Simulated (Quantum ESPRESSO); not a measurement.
Runs of Quantum ESPRESSO 7.5 on PbI2. Symmetry: P-3m1, No. 164, trigonal system. Conventional cell: a = 4.555 Å, b = 4.555 Å, c = 6.977 Å, α = 90.00°, β = 90.00°, γ = 120.00°. Pb (site symmetry -3m) has 6 I at 3.21 Å as nearest neighbours. I (site symmetry 3m) is surrounded by 3 Pb at 3.21 Å. 

```tsv
level	potentials or basis	cutoff (eV)	symmetry	SCF threshold	form of the LDA correlation	gap on the mesh (eV)	pressure (GPa)	largest force (eV/Å)
r2SCAN	SG15 PBE 1.2	1020	off	1e-08 Ry	-	2.66	(b)	0.05
LDA	GBRV 1.5 LDA	612	-	6e-10 Ry	PZ81	2.03	-1.1	0.07
PBEsol	GBRV 1.5 PBEsol	612	-	6e-10 Ry	-	2.12	0.0	-
PBE	SSSP 1.3 efficiency PBE	748	-	6e-10 Ry	-	(a)	1.7	0.17
```

Alike in all rows: task band structure; no spin polarisation; cell as given; k mesh 7 × 7 × 4; smearing fermi-dirac 0.05 eV.

Problem. Fill in the values left out.

Solution. (a) 2.22; (b) 0.5.

Caveats: spin-orbit coupling is left out, which as a rule narrows the gap of such compounds by several tenths of an eV; some levels on the path didn't converge (some runs); this functional lacks dispersion, which binds the layers, so the pressure and a relaxed spacing across them are unreliable (some runs); the potentials were made for another functional, which shifts forces and pressure (some runs).

A k mesh can miss the band edges, and the runs leave out spin-orbit coupling on I, Pb.

The runs don't all hold the same shells in valence.

Wall-clock times with 3 atoms in the input: LDA band structure, 1.9 min; PBEsol band structure, 2.1 min; PBE band structure, 3.3 min; r2SCAN band structure, 21 min. They ran on 2 MPI ranks of Intel Xeon Platinum 8375C (Ice Lake). The times give a sense of scale, and aren't a controlled comparison. The hosts were shared with other jobs, which can slow a run.
